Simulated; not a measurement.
Runs of the program on Ti2CN. It takes space group R-3m (No. 166, trigonal). Conventional cell: a = 3.027 Å, b = 3.027 Å, c = 14.867 Å, α = 90.00°, β = 90.00°, γ = 120.00°. Ti (site symmetry 3m) has 3 C at 2.14 Å and 3 N at 2.15 Å as nearest neighbours. N (site symmetry -3m) has 6 Ti at 2.15 Å as nearest neighbours. Around C (site symmetry -3m) lie 6 Ti at 2.14 Å. The cell comes from a database or a generator and needn't be the stable form of this composition.

```csv
U,gap on the mesh (eV),pressure (GPa),largest force (eV/Å)
Ti d U = 4 eV,none,-1.0,0.01
Ti d U = 6 eV,none,2.3,(b)
Ti d U = 2 eV,none,-4.0,(c)
Ti d U = 8 eV,none,6.0,0.13
Ti d U = 3 eV,none,-2.5,(a)
```

Alike in all rows: task projected density of states; level PBEsol+U; potentials or basis built-in PAW; no spin polarisation; cell as given; k mesh 10 × 10 × 10; cutoff (eV) 420; smearing fermi-dirac 0.05 eV.

Fill in the values left out.

(a) 0.02; (b) 0.07; (c) 0.05.

Caveats: U without spin polarisation on a metal has little footing; the PAW data sets come from PBE, with cores solved anew for the run's functional, which leaves a small shift of forces and pressure; the density of states is complete only up to the lowest level of the last band computed.

A gap of «none» marks a metal or a gap under the smearing width.

Timing: 5 timed runs behind this (inputs of 4 atoms) took 11 s of wall time each, on 2 threads of Arm Neoverse V2. Launch command: `dft run input.yaml --threads 2 --pin off --max-ram 5632MiB --backend cpu --events-out ev --progress --plain --runs-dir out`. The hosts were shared, and the program was a development build.
